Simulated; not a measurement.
# Ni3Sn: how the energy converges with the cutoff

Ni3Sn, P1, a = 4.229 Å, b = 5.333 Å, c = 4.554 Å, α, β, γ = 91.0°, 90.1°, 89.2°. The program: PBE, PAW, cutoff varied, Γ-centred 8×6×6 mesh on 8 atoms, Gaussian smearing 0.10 eV; no spin polarisation. Single points at one geometry with displaced atoms, the cutoff alone changed; ΔE is the energy at zero smearing over the run at 600 eV. The runs up to 350 eV lie under the cutoff recommended for these PAW datasets.

```
cutoff (eV)  ΔE (meV/atom)
        200       12661.83
        250        1950.19
        300         216.63
        350          15.82
        420              ?
```

Question: Assume ΔE falls exponentially with the cutoff, fit y = ln ΔE against x, the cutoff in eV, to the other rows, and predict the missing value.

Answer: y = 9.446, 7.576, 5.378, 2.761. Means x = 275.0, y = 6.2902; Σ(Δx)² = 12500, ΣΔxΔy = -556.3; the slope is their ratio. y = 18.53 − 0.04451 x, a factor of ten per 52 eV. At 420 eV this gives ΔE = 0.85 meV/atom. The run gave 2.43, a ratio of 0.35. Between neighbouring rows the decay runs from a factor of ten per 44 eV to one per 86 eV, so one exponential is only a rough guide. The fast fall gives way to a slow tail, so a fit to low cutoffs promises convergence too early.

Cost: 6 runs of about 11 core-minutes in all, on Intel Xeon Processor @ 2.70GHz (shared hosts).